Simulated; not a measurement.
KLaGeSe₄ (P2_1) from a database of computed structures, relaxed with r2SCAN. The symmetry is P2_1 (No. 4, monoclinic); a = 6.962 Å, b = 7.118 Å, c = 9.049 Å, β = 107.6° in the conventional setting, 30.54 Å³ an atom. K has 8 Se at 3.41–3.95 Å; La has 7 Se at 3.03–3.21 Å; Ge has 4 Se at 2.33–2.36 Å; Se has 1 Ge at 2.36 Å and 2 La at 3.07–3.21 Å and 1 K at 3.41 Å; Se has 1 Ge at 2.36 Å and 2 La at 3.09–3.10 Å and 2 K at 3.46–3.58 Å; Se has 1 Ge at 2.36 Å and 2 La at 3.13–3.14 Å and 2 K at 3.48–3.50 Å; Se has 1 Ge at 2.33 Å and 1 La at 3.03 Å and 3 K at 3.41–3.95 Å.

4 runs of a PAW code on this cell differ in the functional (and in the settings that go with it). Levels are in eV from each run's valence top; v1 is the last filled band, c1 the first empty one.

Run A, mean stress 0.0 GPa (compression positive):
```tsv
point	v4	v3	v2	v1	c1	c2
Γ	-0.54	-0.43	-0.26	0.00	2.67	2.90
Z	-0.68	-0.68	-0.42	-0.42	3.20	3.20
D	-0.70	-0.70	-0.46	-0.46	3.30	3.30
B	-0.71	-0.31	-0.29	-0.04	2.65	3.30
```

Run B, mean stress 0.0 GPa (compression positive):
```tsv
point	v4	v3	v2	v1	c1	c2
Γ	-0.49	-0.41	-0.26	0.00	2.14	2.33
Z	-0.64	-0.64	-0.38	-0.38	2.63	2.63
D	-0.66	-0.66	-0.41	-0.41	2.71	2.71
B	-0.65	-0.30	-0.28	-0.04	2.12	2.64
```

Run C, mean stress +1.1 GPa (compression positive):
```tsv
point	v4	v3	v2	v1	c1	c2
Γ	-0.48	-0.40	-0.25	0.00	1.78	1.94
Z	-0.62	-0.62	-0.37	-0.37	2.25	2.25
D	-0.65	-0.65	-0.41	-0.41	2.32	2.32
B	-0.63	-0.29	-0.27	-0.04	1.77	2.25
```

Run D, mean stress 0.0 GPa (compression positive):
```tsv
point	v4	v3	v2	v1	c1	c2
Γ	-0.55	-0.44	-0.26	0.00	3.37	3.60
Z	-0.68	-0.68	-0.43	-0.43	3.91	3.91
D	-0.70	-0.70	-0.47	-0.47	4.01	4.01
B	-0.72	-0.31	-0.30	-0.05	3.36	4.01
```

Question: Match the runs to PBE, r2SCAN, HSE06, PBE0.

Answer: A is HSE06, B is r2SCAN, C is PBE, D is PBE0. In order of the gap: PBE 1.75, r2SCAN 2.11, HSE06 2.63, PBE0 3.33 eV.

No spin polarisation and no zero-point or thermal motion.

The runs are scalar-relativistic, without spin-orbit coupling.

The stress of a hybrid is loosely converged in these runs.

The meshes of the hybrids are coarse, so their gaps aren't converged to the digits shown.

Wall time of the runs with 14 atoms in the input: r2SCAN single point, 22 s; PBE band structure, 29 s; r2SCAN relaxation, 90 s; PBE relaxation, 95 s; PBE0 single point, 2 min; HSE06 single point, 2.5 min. They ran on one NVIDIA H100 GPU, with 2 threads of AMD EPYC 7R13 (Zen 3). Each time covers all that its run computed. The hosts were shared, so the times are rough. The program was a development build.
